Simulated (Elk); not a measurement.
# Cu in Elk: a series of runs

One slab, Cu, is run at these levels: PBE, LDA; tasks: single point, relaxation of the atoms.

Program: Elk 11.2.3 (patched build). These are calculated values, not measurements. Logs are shortened: lines on timing, memory, paths and dates and some standing lists are left out, and cuts for length are marked.

## 1. The cell of the first run

The cell holds a slab with vacuum, 5 atoms: a = 2.534 Å, b = 2.534 Å, c = 23.225 Å, α = 90.00°, β = 90.00°, γ = 120.00°.

## 2. Single point, PBE (the (0 0 1) slab of Cu, cut from the database cell, not relaxed)

File elk.in:

```
tasks
  0
  33
  43
  53

xctype
  20

rgkmax
  8.0

gmaxvr
  14.0

lmaxapw
  9

lmaxo
  8

nrmtscf
  1.5

nempty
  8

epspot
  1e-06

epsengy
  1e-05

maxscl
  120

stype
  3

swidth
  0.001837466

tforce
  .true.

plot3d
  0 0 0
  1 0 0
  0 1 0
  0 0 1
  13 13 117

tshift
  .false.

sppath
  './'

avec
  4.78874867926 0.00000000000 0.00000000000
  -2.39437433962 4.14717800857 0.00000000000
  0.00000000000 0.00000000000 43.88915758554

atoms
  1
  'Cu.in'
  5
  0.3333333300 0.6666666600 0.3229259050   0.000 0.000 0.000
  0.6666666700 0.3333333400 0.4114629525   0.000 0.000 0.000
  0.3333333300 0.6666666600 0.5000000000   0.000 0.000 0.000
  0.6666666700 0.3333333400 0.5885370475   0.000 0.000 0.000
  0.3333333300 0.6666666600 0.6770740950   0.000 0.000 0.000

ngridk
  8 8 1
```

File Cu.in:

```
 'Cu'                                       : spsymb
 'copper'                                   : spname
  -29.0000                                  : spzn
   115837.2717                              : spmass
  0.371391E-06    2.2300    42.9740    500    : rminsp, rmt, rmaxsp, nrmt
  10                                        : nstsp
   1   0   1   2.00000  T                   : nsp, lsp, ksp, occsp, spcore
   2   0   1   2.00000  T
   2   1   1   2.00000  T
   2   1   2   4.00000  T
   3   0   1   2.00000  T
   3   1   1   2.00000  F
   3   1   2   4.00000  F
   3   2   2   4.00000  F
   3   2   3   6.00000  F
   4   0   1   1.00000  F
   1                                        : apword
    0.1500   0  F                           : apwe0, apwdm, apwve
   0                                        : nlx
   5                                        : nlorb
   0   2                                    : lorbl, lorbord
    0.1500   0  F                           : lorbe0, lorbdm, lorbve
    0.1500   1  F
   1   2                                    : lorbl, lorbord
    0.1500   0  F                           : lorbe0, lorbdm, lorbve
    0.1500   1  F
   2   2                                    : lorbl, lorbord
    0.1500   0  F                           : lorbe0, lorbdm, lorbve
    0.1500   1  F
   1   2                                    : lorbl, lorbord
    0.1500   0  F                           : lorbe0, lorbdm, lorbve
   -2.6152   0  T
   2   2                                    : lorbl, lorbord
    0.1500   0  F                           : lorbe0, lorbdm, lorbve
   -0.1918   0  T
```

Potentials or basis: APW+lo.

Run with:

```console
OMP_NUM_THREADS=8 elk
```

INFO.OUT:

```text
┌─────────────────────────┐
│ Elk code version 11.2.3 │
└─────────────────────────┘

All units are atomic (Hartree, Bohr, etc.)

┌─────────────────────────────────────────────────┐
│ Ground-state run starting from atomic densities │
└─────────────────────────────────────────────────┘

Lattice vectors :
   4.788748679       0.000000000       0.000000000
  -2.394374340       4.147178009       0.000000000
   0.000000000       0.000000000       43.88915759

Reciprocal lattice vectors :
   1.312072470      0.7575253937      -0.000000000
   0.000000000       1.515050787       0.000000000
   0.000000000      -0.000000000      0.1431603078

Unit cell volume      :    871.6295939
Brillouin zone volume :   0.2845821381

Muffin-tin inner radius fraction :   0.1000000000E-01

Nuclei treated as point charges

Species : 1 (Cu)
 parameters loaded from : Cu.in
 name : copper
 nuclear charge    :   -29.00000000
 electronic charge :    29.00000000
 atomic mass :    115837.2717
 muffin-tin radius :    2.230000000
 number of radial points in muffin-tin :    749
 inner part over the whole radius :   0.9811377055E-02
 number on inner part of muffin-tin    :    533
 approximate nuclear radius :   0.7406004541E-04
 number of mesh points to nuclear radius :    267
 atomic positions (lattice), magnetic fields (Cartesian) :
  1 :   0.33333333  0.66666666  0.32292591    0.00000000  0.00000000  0.00000000
  2 :   0.66666667  0.33333334  0.41146295    0.00000000  0.00000000  0.00000000
  3 :   0.33333333  0.66666666  0.50000000    0.00000000  0.00000000  0.00000000
  4 :   0.66666667  0.33333334  0.58853705    0.00000000  0.00000000  0.00000000
  5 :   0.33333333  0.66666666  0.67707410    0.00000000  0.00000000  0.00000000

Total number of atoms per unit cell :    5
Total muffin-tin volume :    232.2593481
 ratio of muffin-tin to unit cell volume :   0.2664656521

Spin treatment :
 spin-unpolarised

Number of Bravais lattice symmetries :   24
Number of crystal symmetries         :   12
Crystal has no inversion symmetry
Complex Hermitian eigensolver will be used

k-point grid :      8     8     1
k-point offset :    0.000000000       0.000000000       0.000000000
k-point set is reduced with full crystal symmetry group
Total number of k-points :       15

Muffin-tin radius times maximum |G+k| :    8.000000000
 using average radius
Maximum |G+k| for APW functions       :    3.587443946
Maximum (1/2)|G+k|²                   :    6.434877034
Maximum |G| for potential and density :    14.00000000
Constant for pseudocharge density :    8
[... 126 lines left out ...]
   atom 3                    :    27.71374007     (  0.4501757685E-03)
   atom 4                    :    27.69671601     (  0.4500801233E-03)
   atom 5                    :    27.55129038     (  0.4416037098E-03)
 total in muffin-tins        :    138.2097528
 total calculated charge     :    144.9970535
 total charge                :    145.0000000
 error                       :   0.2946498023E-02

RMS change in Kohn-Sham potential (target) :   0.4208515077     (  0.1000000000E-05)
Absolute change in total energy (target)   :   0.3063386158     (  0.1000000000E-04)

[... 23 loops left out; their totals and residuals stand in TOTENERGY.OUT and RMSDVS.OUT ...]

┌──────────────────┐
│ Loop number : 26 │
└──────────────────┘

Energies :
 Fermi                       :     0.26558363598905E-01
 sum of occupied eigenvalues :     -4770.2250360560
 electron kinetic            :      8416.8083862728
 core electron kinetic       :      7493.5661015211
 Coulomb                     :     -16353.746110479
 Coulomb potential           :     -12747.540324807
 nuclear-nuclear             :      6371.6993112070
 electron-nuclear            :     -32725.965404926
 Madelung                    :     -9979.9759480758
 xc potential                :     -439.49309752220
 exchange                    :     -331.19593875632
 correlation                 :     -6.9811918548537
 electron entropic           :    -0.68327387376370E-03
 total energy                :     -8275.1155380914
[... 10 lines left out ...]
 core                        :    60.00000000
 valence                     :    85.00000000
 interstitial                :    5.479314744
 muffin-tins (core leakage)
  species : 1 (Cu)
   atom 1                    :    27.85078428     (  0.4049899795E-03)
   atom 2                    :    27.93746015     (  0.4073234439E-03)
   atom 3                    :    27.94419638     (  0.4070113325E-03)
   atom 4                    :    27.93746015     (  0.4073234439E-03)
   atom 5                    :    27.85078428     (  0.4049899795E-03)
 total in muffin-tins        :    139.5206853
 total calculated charge     :    144.9972906
 total charge                :    145.0000000
 error                       :   0.2709420536E-02

RMS change in Kohn-Sham potential (target) :   0.1125518194E-06 (  0.1000000000E-05)
Absolute change in total energy (target)   :   0.1271235305E-05 (  0.1000000000E-04)

Convergence targets achieved

┌──────────────────┐
│ Loop number : 27 │
└──────────────────┘

Energies :
 Fermi                       :     0.26558320173304E-01
 sum of occupied eigenvalues :     -4770.2250404037
 electron kinetic            :      8416.8083815061
 core electron kinetic       :      7493.5660994043
 Coulomb                     :     -16353.746108698
 Coulomb potential           :     -12747.540332287
 nuclear-nuclear             :      6371.6993112070
 electron-nuclear            :     -32725.965393934
 Madelung                    :     -9979.9759425548
 xc potential                :     -439.49308962298
 exchange                    :     -331.19593865225
 correlation                 :     -6.9811918483709
 electron entropic           :    -0.68327396630874E-03
 total energy                :     -8275.1155409667
[... 10 lines left out ...]
 core                        :    60.00000000
 valence                     :    85.00000000
 interstitial                :    5.479314674
 muffin-tins (core leakage)
  species : 1 (Cu)
   atom 1                    :    27.85078437     (  0.4049899666E-03)
   atom 2                    :    27.93746006     (  0.4073234424E-03)
   atom 3                    :    27.94419646     (  0.4070113212E-03)
   atom 4                    :    27.93746006     (  0.4073234424E-03)
   atom 5                    :    27.85078437     (  0.4049899666E-03)
 total in muffin-tins        :    139.5206853
 total calculated charge     :    144.9972906
 total charge                :    145.0000000
 error                       :   0.2709420505E-02

┌──────────────────────────────┐
│ Self-consistent loop stopped │
└──────────────────────────────┘

Warning : core states of species 1 leak from the muffin-tin :   0.4073234424E-03

Wrote STATE.OUT

Warning : forces can be off the total's slope at a low rgkmax or by a GGA

Forces :
 species :    1 (Cu)
  atom :    1
   Hellmann-Feynman          :     0.00000000   -0.00000000    0.23850567
   IBS                       :     0.00000000    0.00000000   -0.24384718
   total force               :     0.00000000    0.00000000   -0.00534151
   total magnitude           :     0.00534151
  atom :    2
   Hellmann-Feynman          :    -0.00000000   -0.00000000    0.07138259
   IBS                       :     0.00000000    0.00000000   -0.07105485
   total force               :    -0.00000000   -0.00000000    0.00032774
   total magnitude           :     0.00032774
  atom :    3
   Hellmann-Feynman          :     0.00000000    0.00000000    0.00000000
   IBS                       :    -0.00000000   -0.00000000   -0.00000000
   total force               :    -0.00000000    0.00000000    0.00000000
   total magnitude           :     0.00000000
  atom :    4
   Hellmann-Feynman          :    -0.00000000    0.00000000   -0.07138259
   IBS                       :     0.00000000   -0.00000000    0.07105485
   total force               :     0.00000000   -0.00000000   -0.00032774
   total magnitude           :     0.00032774
  atom :    5
   Hellmann-Feynman          :     0.00000000    0.00000000   -0.23850567
   IBS                       :    -0.00000000    0.00000000    0.24384718
   total force               :    -0.00000000    0.00000000    0.00534151
   total magnitude           :     0.00534151
```

Wall time 73 s (8 threads of Arm Neoverse V1, shared host); peak memory 0.56 GiB.

What came out:

```
Free energy                          : -225177.3652 eV
Largest force                        : 0.275 eV/Å
Band gap on the k mesh               : none (metal or under the smearing width)
Work function                        : 4.97 eV
Density of states at the Fermi level : 2.12 states/eV per cell
```

Forces in eV/Å, atoms in the order of the input:
```
Cu   0.000  0.000 -0.275
Cu   0.000  0.000  0.017
Cu   0.000  0.000  0.000
Cu   0.000  0.000 -0.017
Cu   0.000  0.000  0.275
```

Caveat: levels beside a vacuum are less certain in this program; with lmaxo under 10 this program's forces and energies of distorted or low-symmetry cells aren't converged; forces at this basis size can be off by some per cent; some core charge leaks from the spheres.

(Part 1 of 2 ends here.)
